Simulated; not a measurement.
Li2Se:

```xyz
3
Lattice="0.0000 3.0025 3.0025 3.0025 0.0000 3.0025 3.0025 3.0025 0.0000" Properties=species:S:1:pos:R:3 pbc="T T T"
Se    0.0000    0.0000    0.0000
Li    4.5038    4.5038    4.5038
Li    1.5012    1.5012    1.5012
```

Below is the output of the program for this cell. Logs are shortened: lines on timing, memory, paths and dates and some standing lists are left out, and cuts for length are marked.

```text
Warning: RAYON_NUM_THREADS=2 ignored (pool sized by the plan → 2); use --threads N
Engine: dft, aarch64-unknown-linux-gnu
Pseudopotentials: kind: paw
Pseudopotential: Se, paw, valence charge 16, recommended cutoff 420 eV (normal), Se.paw
Pseudopotential: Li, paw, valence charge 3, recommended cutoff 420 eV (normal), Li.paw
Functional definition: PBEsol
  exchange = pbesol_x
  correlation = pbesol_c
Crystal: 3 atoms, lattice volume = 54.135 Å³
Basis set: ecut = 420 eV, 1067 PW (Γ), exchange–correlation on 60×60×60 points (8 copies of the dense FFT grid, shifted against one another)
Bands: 15, of which v1, the nominal top of the filled ones, is band 11 counted from 1 (10 counted from 0)
Symmetry: 48 space group operations
Space group: Fm-3m (ITA 225), of the structure as read, at distance tolerance 3.8e-5 Å
k-points: 29 of 512
Non-local potential: Se, projectors of the file, l = 0: 2, l = 1: 2, l = 2: 3, l = 3: 1
Non-local potential: Li, projectors of the file, l = 0: 3, l = 1: 2, l = 2: 1
PAW form: soft (Blöchl's): semilocal exchange-correlation on the pseudo side does not see the compensation charge
PAW frozen core: Se, regenerated for the run's functional, and the local potential with it (the file was generated under x = pbe(κ = 0.804, μ = 0.2195149727645171), c = pbe(β = 0.06672455060314922))
PAW one-centre angular grid: Se, 590 points (default); XC on 64 Gauss nodes
PAW one-centre angular grid: Li, 110 points (default); XC on 64 Gauss nodes
Initial density: superposition of atomic densities (neutral atoms: chi_scale 0, normalization atom), corrected by the library's trained network
Initial wavefunctions: pseudopotential atomic-orbital guess
Functional: x = pbesol(κ = 0.804, μ = 0.12345679012345678), c = pbesol(β = 0.046)
SCF iter   1: F=—  HF=-5833.971926 eV  |F-HF|=—  |Δ(HF+E_count)|=         —  Δρ=1.88e-3  dr2=1.54e-3  ethr=1.77e-3  ⟨swp⟩=5.8  Hψ=2023  notcnv=0
preconditioner: auto → none  [insulator: Δε(μ)=2.827 eV  Ē_g=10.315 eV  σ=0.020 eV  W_gap=1.00  n_scr=14 (ndim 8)  ℏωp=14.3 eV  f_vac=0.048  D(μ)=0.00/eV (n_scr^D=0)  ε∞_Penn≈2.9]
SCF iter   2: F=—  HF=-5833.970387 eV  |F-HF|=—  |Δ(HF+E_count)|=   1.54e-3  Δρ=8.15e-4  dr2=2.53e-4  ethr=7.02e-6  ⟨swp⟩=2.0  Hψ=955  notcnv=0
SCF iter   3: F=—  HF=-5833.970243 eV  |F-HF|=—  |Δ(HF+E_count)|=   1.44e-4  Δρ=1.76e-4  dr2=1.33e-5  ethr=1.15e-6  ⟨swp⟩=2.0  Hψ=669  notcnv=0
SCF iter   4: F=—  HF=-5833.970246 eV  |F-HF|=—  |Δ(HF+E_count)|=   2.98e-6  Δρ=1.94e-4  dr2=3.54e-5  ethr=6.07e-8  ⟨swp⟩=2.0  Hψ=754  notcnv=0
SCF iter   5: F=—  HF=-5833.970229 eV  |F-HF|=—  |Δ(HF+E_count)|=   1.69e-5  Δρ=1.38e-5  dr2=2.18e-7  ethr=6.07e-8  ⟨swp⟩=2.0  Hψ=754  notcnv=0
SCF iter   6: F=-5833.970229 eV  HF=-5833.970229 eV  |F-HF|=1.21e-9  |Δ(HF+E_count)|=   9.32e-8  Δρ=1.22e-6  dr2=1.72e-9  ethr=4.55e-10  ⟨swp⟩=5.0  Hψ=1889  notcnv=0
SCF 1 converged in 6 iterations: F = -5833.970229 eV  dr2 = 1.72e-9
  greatest PAW one-centre occupation: 1.000 electrons in one spin orbital (limit 2), on the Se atom at site 0 (counted from 0), in its partial waves of l = 2
SCF converged after 6 iterations
Free energy (F): -5833.970229 eV
Harris-Foulkes:  -5833.970229 eV  (|F-HF|=1.21e-9)
Internal energy: -5833.970229 eV  (E = F + TS)
E sigma→0 (E₀):  -5833.970229 eV
Fermi energy:    4.743832 eV
--- Per-component energies (eV) ---
  E_band       = -590.152766
  E_kinetic    = 163.991774
  E_local      = -3022.625373  (includes V_loc(G=0)·N_el)
  E_nonlocal   = -659.710056
  E_hartree    = 1430.062942
  E_xc         = -125.701765
  E_vxc        = -127.174945  (∫ρ·V_xc dr)
  E_paw        = -1906.659690  (= ΣΔE_a)
  E_vpaw       = 195.237982  (= ΣTr[D̂ρ^β])
  E_aug_tail   = -0.000438  (compensation charges beyond the density's cutoff)
  E_ewald      = -1714.336072
  E_core_change = 1.008450  (= ΣΔE_core)
  E_smearing   = -0.000000  (= −TS)
  E_closure    = -0.000000  (closes the sum)
  Σ components = -5833.970229   (vs F -5833.970229, Δ=0.00e0)
--- Forces (eV/Å), atoms counted from 1 ---
  atom   1  Se     0.00000000    -0.00000000    -0.00000000
  atom   2  Li    -0.00000000    -0.00000000    -0.00000000
  atom   3  Li    -0.00000000    -0.00000000     0.00000000
  max |Σ_I F_I| component: 1.85e-17 eV/Å
--- Stress (GPa, compression-positive) ---
       -0.996265      -0.000000       0.000000
        0.000000      -0.996265       0.000000
        0.000000       0.000000      -0.996265
  P = ⅓ Tr σ = -0.9963 GPa (-9.963 kbar)
--- Band table (eV; the first three rows and the last of 29) ---
  k-point 0: bands = ["-42.3283", "-42.3283", "-42.3283", "-42.3240", "-42.3240", "-40.7218", "-40.6964", "-8.0908", "3.3232", "3.3232", "3.3232", "6.5585", "8.8987", "8.8987", "8.8987"]
  k-point 1: bands = ["-42.3283", "-42.3283", "-42.3283", "-42.3240", "-42.3240", "-40.7208", "-40.6972", "-8.0424", "2.6567", "3.2304", "3.2304", "7.0615", "9.1277", "9.1277", "9.2602"]
  k-point 2: bands = ["-42.3285", "-42.3282", "-42.3282", "-42.3240", "-42.3240", "-40.7178", "-40.6996", "-7.9193", "1.5401", "3.0314", "3.0314", "7.7326", "9.4351", "9.4351", "10.1308"]
  k-point 28: bands = ["-42.3286", "-42.3286", "-42.3281", "-42.3240", "-42.3240", "-40.7081", "-40.7081", "-7.6106", "1.4084", "1.4084", "1.5431", "8.3544", "9.6130", "11.3206", "11.3206"]
```

Question: Write the input and the command behind it.

Answer: Single point with PBEsol, no spin polarisation. The files as run (others can give the same):

input.yaml
```yaml
crystal:
  lattice:
    - [0.0, 3.0025, 3.0025]
    - [3.0025, 0.0, 3.0025]
    - [3.0025, 3.0025, 0.0]
  atoms:
    - { symbol: Se, position: [0.0, 0.0, 0.0] }
    - { symbol: Li, position: [0.75, 0.75, 0.75] }
    - { symbol: Li, position: [0.25, 0.25, 0.25] }
hamiltonian:
  xc: pbesol
  pseudopotentials: { kind: paw }
kpoints:
  mp_grid: { grid: [8, 8, 8] }
scf:
  occupations: { method: gaussian, width: 0.02 }
output:
  forces: true
  stress: true
  eigenvalues: true
```

Potentials or basis: built-in PAW.
Launch:
```bash
$ dft run input.yaml --threads 2 --pin off --max-ram 5632MiB --backend cpu --events-out ev --progress --plain --runs-dir out
```

Caveat: the PAW data sets come from PBE, with cores solved anew for the run's functional, which leaves a small shift of forces and pressure.

The PBEsol single point behind this (3 atoms in its input) took 0.71 s of wall time on 2 threads of Arm Neoverse V2, with a peak memory of 0.31 GiB. The host was shared, so the time is rough. The program was a development build.
